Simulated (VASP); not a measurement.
Input of a VASP 6.6.1 run:

File INCAR:

```
SYSTEM = Cs3Bi
PREC = Accurate
ENCUT = 600
EDIFF = 1E-7
ISMEAR = 1
SIGMA = 0.0605
LREAL = .False.
LASPH = .True.
NELM = 100
ALGO = Normal
ISIF = 3
LWAVE = .False.
LCHARG = .False.
GGA = PS
IBRION = 2
NSW = 80
EDIFFG = -0.01
```

Contents of KPOINTS:

```
regular mesh
0
Gamma
  5 5 5
  0 0 0
```

The input POSCAR:

```
Cs3Bi
1.0
    0.0000000000      4.6965940000      4.6965940000
    4.6965940000      0.0000000000      4.6965940000
    4.6965940000      4.6965940000      0.0000000000
Cs Bi
3 1
Direct
    0.2500000000      0.2500000000      0.2500000000
    0.7500000000      0.7500000000      0.7500000000
    0.5000000000      0.5000000000      0.5000000000
    0.0000000000      0.0000000000      0.0000000000
```

Potentials or basis: VASP PAW PBE potentials, release 64 (Cs_sv, Bi_d).

Launch:

```console
$ cat potpaw_PBE.64/Cs_sv/POTCAR potpaw_PBE.64/Bi_d/POTCAR > POTCAR
$ mpirun -np 1 vasp_std > vasp.out
```

(1) Predict the space group after relaxing (to 0.05 Å).

(2) Predict the relaxed cell.

(3) Predict the relaxed volume.

(4) What does it give for the band gap on the k mesh?

Answers

(1) Fm-3m (No. 225).

(2) a = 6.504 Å, b = 6.504 Å, c = 6.504 Å, α = 60.00°, β = 60.00°, γ = 60.00°.

(3) 48.63 Å³/atom.

(4) 0.42 eV, indirect (least direct gap 0.81 eV).

Caveat: the PAW data sets were made with another functional, which shifts forces and pressure a little; spin-orbit coupling is left out, which as a rule narrows the gap of such compounds by several tenths of an eV; an odd mesh through Γ misses points on the zone boundary, where band edges often lie.

Run time: the PBEsol cell relaxation behind this (4 atoms in its input) needed 3.1 min (wall time) on one MPI rank of Intel Xeon Platinum 8488C (Sapphire Rapids). The host was shared with other jobs, which can slow a run.
